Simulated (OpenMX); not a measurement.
# TiSi2 (Fddd) in OpenMX: band structure with PBE

Aim: the band structure of TiSi2 with PBE.

Everything below comes from runs of OpenMX 3.8.5. Logs are shortened: lines on timing, memory, paths and dates and some standing lists are left out, and cuts for length are marked.

### 1 The crystal as given

The structure is orthorhombic, space group Fddd (No. 70). Conventional cell: a = 4.779 Å, b = 8.235 Å, c = 8.526 Å, α = 90.00°, β = 90.00°, γ = 90.00°. Ti (site symmetry 222) has 10 Si at 2.55 to 2.78 Å as nearest neighbours. Si (site symmetry 2) is surrounded by 5 Si at 2.52 to 2.79 Å and 5 Ti at 2.55 to 2.78 Å.

The cell is a database's computed one.

### 2 Band structure, PBE

File TiSi2.dat:

```
System.CurrrentDirectory             ./
System.Name                          TiSi2
DATA.PATH                            ./DFT_DATA13
level.of.stdout                      1
level.of.fileout                     0
Species.Number                       2
<Definition.of.Atomic.Species
  Ti  Ti7.0-s3p2d2           Ti_PBE13
  Si  Si7.0-s2p2d1           Si_PBE13
Definition.of.Atomic.Species>

Atoms.Number                         6
Atoms.SpeciesAndCoordinates.Unit     FRAC
<Atoms.SpeciesAndCoordinates
    1  Ti    0.7500000000    0.7500000000    0.7500000000   6.000  6.000
    2  Ti    0.5000000000    0.5000000000    0.5000000000   6.000  6.000
    3  Si    0.4125656100    0.0874343900    0.4125656100   2.000  2.000
    4  Si    0.0874343900    0.4125656100    0.0874343900   2.000  2.000
    5  Si    0.1625656100    0.8374343900    0.1625656100   2.000  2.000
    6  Si    0.8374343900    0.1625656100    0.8374343900   2.000  2.000
Atoms.SpeciesAndCoordinates>

Atoms.UnitVectors.Unit               Ang
<Atoms.UnitVectors
     0.0000000000    4.1175163063    4.2628978354
     2.3895119538    0.0000000000    4.2628978354
     2.3895119538    4.1175163063    0.0000000000
Atoms.UnitVectors>

scf.XcType                           GGA-PBE
scf.SpinPolarization                 off
scf.ElectronicTemperature            580.226
scf.energycutoff                     400.0
scf.maxIter                          100
scf.EigenvalueSolver                 band
scf.Kgrid                            7 7 7
scf.Mixing.Type                      rmm-diisk
scf.Init.Mixing.Weight               0.05
scf.Min.Mixing.Weight                0.001
scf.Max.Mixing.Weight                0.3
scf.Mixing.History                   25
scf.Mixing.StartPulay                8
scf.criterion                        1.0e-8
scf.stress.tensor                    on
MD.Type                              nomd
Band.dispersion                      on
Band.Nkpath                          11
<Band.kpath
    6   0.000000  0.000000  0.000000    0.500000  0.000000  0.500000  G Y
    5   0.500000  0.000000  0.500000    1.000000  0.500000  0.500000  Y T
    6   1.000000  0.500000  0.500000    0.500000  0.500000  0.000000  T Z
    5   0.500000  0.500000  0.000000    0.000000  0.000000  0.000000  Z G
    8   0.000000  0.000000  0.000000    0.000000  0.412746  0.412746  G X
    6   0.000000  0.412746  0.412746    0.500000  0.244355  0.744355  X A1
    5   0.500000  0.244355  0.744355    0.500000  0.000000  0.500000  A1 Y
    4   1.000000  0.500000  0.500000    1.000000  0.587254  0.587254  T X1
    6   0.000000  0.412746  0.412746    0.500000  0.755645  0.255645  X A
    5   0.500000  0.755645  0.255645    0.500000  0.500000  0.000000  A Z
    6   0.500000  0.500000  0.500000    0.000000  0.000000  0.000000  L G
Band.kpath>
```

Potentials or basis: OpenMX 2013 PBE set, Ti7.0-s3p2d2, Si7.0-s2p2d1, grid cutoff 400 Ry.

On the command line:

```console
$ openmx TiSi2.dat -nt 1 > TiSi2.std
```

TiSi2.out:

```text
Required cutoff energy (Ryd) for 3D-grids = 400.0000
      Used cutoff energy (Ryd) for 3D-grids = 404.5678, 404.5678, 404.5678
  Num. of grids of a-, b-, and c-axes = 45, 45, 45

  Num.Grid1.    45
  Num.Grid2.    45
  Num.Grid3.    45

  Cell_Volume =    566.077590511173 (Bohr^3)
  GridVol     =      0.006212099759 (Bohr^3)
  Cell vectors (bohr) of the grid cell (gtv)
    gtv_a =  0.000000000000,  0.172910612720,  0.179015751694
    gtv_b =  0.100344951980,  0.000000000000,  0.179015751694
    gtv_c =  0.100344951980,  0.172910612720,  0.000000000000
    |gtv_a| =  0.248886960980
    |gtv_b| =  0.205221219035
    |gtv_c| =  0.199917956620

***********************************************************

***********************************************************
                  SCF history at MD= 1
***********************************************************

   SCF=   1  NormRD=  1.000000000000  Uele= -33.686130620284
   SCF=   2  NormRD=  1.982894784848  Uele= -33.322721665264
   SCF=   3  NormRD=  1.916092770535  Uele= -33.279412833364
   SCF=   4  NormRD=  1.211733777047  Uele= -32.684542870341
   SCF=   5  NormRD=  0.884544926363  Uele= -32.571465461165
   SCF=   6  NormRD=  0.557204290378  Uele= -32.787798568346
   SCF=   7  NormRD=  0.370637214849  Uele= -32.860256534454
   SCF=   8  NormRD=  0.244815875560  Uele= -32.926114114331
   SCF=   9  NormRD=  0.046047877328  Uele= -32.992877469080
   SCF=  10  NormRD=  0.056424802869  Uele= -33.049423744226
   SCF=  11  NormRD=  0.030237893334  Uele= -33.017765098689
   SCF=  12  NormRD=  0.004605155428  Uele= -33.015833460271
   SCF=  13  NormRD=  0.000336443880  Uele= -33.017092221784
   SCF=  14  NormRD=  0.000024466155  Uele= -33.017180762814
   SCF=  15  NormRD=  0.000007268190  Uele= -33.017168300345
   SCF=  16  NormRD=  0.000005152117  Uele= -33.017169130515
   SCF=  17  NormRD=  0.000000574838  Uele= -33.017169495581
   SCF=  18  NormRD=  0.000000270710  Uele= -33.017169673435
   SCF=  19  NormRD=  0.000000043631  Uele= -33.017169735374
   SCF=  20  NormRD=  0.000000009730  Uele= -33.017169742651

***********************************************************
        Total energy (Hartree) at MD = 1
***********************************************************

  Uele.        -33.017169742651

  Ukin.         54.624306448108
  UH0.       -1792.013827807156
  UH1.           0.109169147791
  Una.         -75.869790318429
  Unl.          13.991591084984
  Uxc0.        -11.575941487858
  Uxc1.        -11.575941487858
  Ucore.      1687.150503588771
  Uhub.          0.000000000000
  Ucs.           0.000000000000
  Uzs.           0.000000000000
  Uzo.           0.000000000000
  Uef.           0.000000000000
  UvdW           0.000000000000
  Utot.       -135.159930831648

  Note:

  Utot = Ukin+UH0+UH1+Una+Unl+Uxc0+Uxc1+Ucore+Uhub+Ucs+Uzs+Uzo+Uef+UvdW

  Uene:   band energy
  Ukin:   kinetic energy
  UH0:    electric part of screened Coulomb energy
  UH1:    difference electron-electron Coulomb energy
  Una:    neutral atom potential energy
  Unl:    non-local potential energy
  Uxc0:   exchange-correlation energy for alpha spin
  Uxc1:   exchange-correlation energy for beta spin
  Ucore:  core-core Coulomb energy
  Uhub:   LDA+U energy
  Ucs:    constraint energy for spin orientation
  Uzs:    Zeeman term for spin magnetic moment
  Uzo:    Zeeman term for orbital magnetic moment
  Uef:    electric energy by electric field
  UvdW:   semi-empirical vdW energy

  (see also PRB 72, 045121(2005) for the energy contributions)

  Chemical potential (Hartree)      -0.163974817914

***********************************************************
           Eigenvalues (Hartree) of SCF KS-eq.
***********************************************************

   Chemical Potential (Hatree) =  -0.16397481791377
   Number of States            =  40.00000000000000
   Eigenvalues
              Up-spin           Down-spin

   kloop=0
   k1=  -0.42857 k2=  -0.42857 k3=  -0.42857

    1   -2.23098615724017  -2.23098615724017
    2   -2.23052017707255  -2.23052017707255
    3   -1.36453132783714  -1.36453132783714
    4   -1.36318908500115  -1.36318908500115
    5   -1.36215799131238  -1.36215799131238
    6   -1.35985249838451  -1.35985249838451
[... 19 lines left out ...]
   26   -0.06282205914025  -0.06282205914025
   27   -0.02827510243970  -0.02827510243970
   [... 63 higher levels ...]

   kloop=1
   k1=  -0.42857 k2=  -0.42857 k3=  -0.28571

    1   -2.23095998017599  -2.23095998017599
    2   -2.23051839551452  -2.23051839551452
    3   -1.36435780335850  -1.36435780335850
    4   -1.36299303809914  -1.36299303809914
    5   -1.36232846561488  -1.36232846561488
    6   -1.36013909209952  -1.36013909209952
[... 19 lines left out ...]
   26   -0.05782947877243  -0.05782947877243
   27   -0.01339379248144  -0.01339379248144
   [... 63 higher levels ...]

   [... 169 further k-points ...]

   kloop=171
   k1=   0.00000 k2=  -0.00000 k3=   0.00000

    1   -2.23115197852955  -2.23115197852955
    2   -2.23034291340606  -2.23034291340606
    3   -1.36421218806906  -1.36421218806906
    4   -1.36407902115400  -1.36407902115400
    5   -1.36061807152032  -1.36061807152032
    6   -1.36014044775989  -1.36014044775989
[... 19 lines left out ...]
   26   -0.03393256657763  -0.03393256657763
   27   -0.02635782366752  -0.02635782366752
   [... 63 higher levels ...]

***********************************************************
                   Mulliken populations
***********************************************************

  Total spin moment (muB)   0.000000000

                    Up spin      Down spin     Sum           Diff
      1   Ti      6.452262078  6.452262078  12.904524156   0.000000000
      2   Ti      6.452146842  6.452146842  12.904293684   0.000000000
      3   Si      1.773939327  1.773939327   3.547878654   0.000000000
      4   Si      1.773802560  1.773802560   3.547605120   0.000000000
      5   Si      1.773855788  1.773855788   3.547711575   0.000000000
      6   Si      1.773993406  1.773993406   3.547986812   0.000000000

 Sum of MulP: up   =    20.00000 down          =    20.00000
              total=    40.00000 ideal(neutral)=    40.00000

  Decomposed Mulliken populations

    1   Ti          Up spin      Down spin     Sum           Diff
            multiple
  s           0    1.003010501  1.003010501   2.006021003   0.000000000
   sum over m      1.003010501  1.003010501   2.006021003   0.000000000
  s           1    0.293591772  0.293591772   0.587183544   0.000000000
   sum over m      0.293591772  0.293591772   0.587183544   0.000000000
  s           2    0.006399484  0.006399484   0.012798969   0.000000000
   sum over m      0.006399484  0.006399484   0.012798969   0.000000000
   sum over m+mul  1.303001758  1.303001758   2.606003516   0.000000000
  px          0    0.986527429  0.986527429   1.973054857   0.000000000
  py          0    0.986948369  0.986948369   1.973896738   0.000000000
  pz          0    0.985479752  0.985479752   1.970959504   0.000000000
   sum over m      2.958955550  2.958955550   5.917911100   0.000000000
  px          1    0.199877890  0.199877890   0.399755781   0.000000000
  py          1    0.190046122  0.190046122   0.380092245   0.000000000
  pz          1    0.172953234  0.172953234   0.345906468   0.000000000
   sum over m      0.562877246  0.562877246   1.125754493   0.000000000
   sum over m+mul  3.521832797  3.521832797   7.043665593   0.000000000
  d3z^2-r^2   0    0.310775109  0.310775109   0.621550217   0.000000000
  dx^2-y^2    0    0.299263933  0.299263933   0.598527866   0.000000000
  dxy         0    0.321070010  0.321070010   0.642140019   0.000000000
  dxz         0    0.366744853  0.366744853   0.733489705   0.000000000
  dyz         0    0.321051705  0.321051705   0.642103410   0.000000000
   sum over m      1.618905609  1.618905609   3.237811218   0.000000000
  d3z^2-r^2   1    0.002808076  0.002808076   0.005616153   0.000000000
  dx^2-y^2    1    0.004220435  0.004220435   0.008440869   0.000000000
  dxy         1    0.003195719  0.003195719   0.006391438   0.000000000
  dxz         1    0.002111667  0.002111667   0.004223335   0.000000000
  dyz         1   -0.003813983 -0.003813983  -0.007627966   0.000000000
   sum over m      0.008521914  0.008521914   0.017043828   0.000000000
   sum over m+mul  1.627427523  1.627427523   3.254855047   0.000000000
[... 105 lines left out ...]
    6   Si          Up spin      Down spin     Sum           Diff
            multiple
  s           0    0.548605760  0.548605760   1.097211520   0.000000000
   sum over m      0.548605760  0.548605760   1.097211520   0.000000000
  s           1   -0.004603583 -0.004603583  -0.009207165   0.000000000
   sum over m     -0.004603583 -0.004603583  -0.009207165   0.000000000
   sum over m+mul  0.544002178  0.544002178   1.088004355   0.000000000
  px          0    0.351060565  0.351060565   0.702121130   0.000000000
  py          0    0.358094354  0.358094354   0.716188707   0.000000000
  pz          0    0.340091924  0.340091924   0.680183847   0.000000000
   sum over m      1.049246842  1.049246842   2.098493685   0.000000000
  px          1   -0.003396246 -0.003396246  -0.006792492   0.000000000
  py          1   -0.001559297 -0.001559297  -0.003118594   0.000000000
  pz          1    0.003164265  0.003164265   0.006328530   0.000000000
   sum over m     -0.001791278 -0.001791278  -0.003582556   0.000000000
   sum over m+mul  1.047455564  1.047455564   2.094911129   0.000000000
  d3z^2-r^2   0    0.039718641  0.039718641   0.079437283   0.000000000
  dx^2-y^2    0    0.035918132  0.035918132   0.071836265   0.000000000
  dxy         0    0.038219705  0.038219705   0.076439409   0.000000000
  dxz         0    0.036357603  0.036357603   0.072715207   0.000000000
  dyz         0    0.032321582  0.032321582   0.064643165   0.000000000
   sum over m      0.182535664  0.182535664   0.365071328   0.000000000
   sum over m+mul  0.182535664  0.182535664   0.365071328   0.000000000

***********************************************************
       xyz-coordinates (Ang) and forces (Hartree/Bohr)
***********************************************************

<coordinates.forces
  6
    1    Ti     3.58427   6.17627   6.39435  -0.000032003407 -0.000394056338 -0.000052424016
    2    Ti     2.38951   4.11752   4.26290   0.000024902689  0.000383420553  0.000039281778
    3    Si     1.19476   3.39749   2.13145   0.000137004664 -0.000453361579  0.000107774151
    4    Si     1.19476   0.72003   2.13145  -0.000291938383  0.000275622596  0.000162049197
    5    Si     2.38951   1.33873   4.26290   0.000292217334 -0.000296811805 -0.000161893789
    6    Si     2.38951   6.89630   4.26290  -0.000137126989  0.000474602453 -0.000107588993
coordinates.forces>

***********************************************************
       Fractional coordinates of the final structure
***********************************************************

     1     Ti     0.75000000000000   0.75000000000000   0.75000000000000
     2     Ti     0.50000000000000   0.50000000000000   0.50000000000000
     3     Si     0.41256561000000   0.08743439000000   0.41256561000000
     4     Si     0.08743439000000   0.41256561000000   0.08743439000000
     5     Si     0.16256561000000   0.83743439000000   0.16256561000000
     6     Si     0.83743439000000   0.16256561000000   0.83743439000000
```

It took 3.8 min on 1 thread of AMD EPYC 9R45 (Zen 5), shared host; peak memory 1.1 GiB.

Results:

```yaml
Free_energy: -3677.9088 eV
Pressure: 3.0 GPa
Largest_force: 0.026 eV/Å
Band_gap_along_the_path: none (metal or under the smearing width)
```

Forces on the atoms (eV/Å):
```
Ti  -0.002 -0.020 -0.003
Ti   0.001  0.020  0.002
Si   0.007 -0.023  0.006
Si  -0.015  0.014  0.008
Si   0.015 -0.015 -0.008
Si  -0.007  0.024 -0.006
```

Levels at the corners of the path, in eV from the Fermi level:
```tsv
point	band 16	band 17	band 18	band 19	band 20	band 21	band 22	band 23	band 24	band 25
Γ	-2.53	-2.29	-2.10	-1.80	-1.38	-0.94	2.08	3.14	3.46	3.51
Y	-2.39	-2.37	-2.36	-0.88	-0.87	1.28	1.30	3.34	3.34	3.39
T	-1.25	-1.12	-1.12	-0.66	-0.66	0.85	0.86	2.34	2.35	3.20
Z	-2.97	-1.58	-1.58	-0.98	-0.97	0.76	0.78	3.26	3.26	3.44
Γ	-2.53	-2.29	-2.10	-1.80	-1.38	-0.94	2.08	3.14	3.46	3.51
X	-2.06	-1.35	-0.41	0.06	0.12	0.74	0.95	1.86	2.54	3.05
A1	-2.33	-1.70	-1.69	-1.41	-1.40	1.41	1.41	2.23	2.23	2.82
Y|T	-2.39	-2.37	-2.36	-0.88	-0.87	1.28	1.30	3.34	3.34	3.39
X1|X	-2.06	-1.35	-0.41	0.06	0.12	0.74	0.95	1.86	2.54	3.05
A	-2.33	-1.70	-1.69	-1.41	-1.40	1.41	1.41	2.23	2.23	2.82
Z|L	-2.97	-1.58	-1.58	-0.98	-0.97	0.76	0.78	3.26	3.26	3.44
Γ	-2.53	-2.29	-2.10	-1.80	-1.38	-0.94	2.08	3.14	3.46	3.51
```

Caveat: the basis of atomic orbitals isn't converged, which shifts pressures, moduli and gaps.
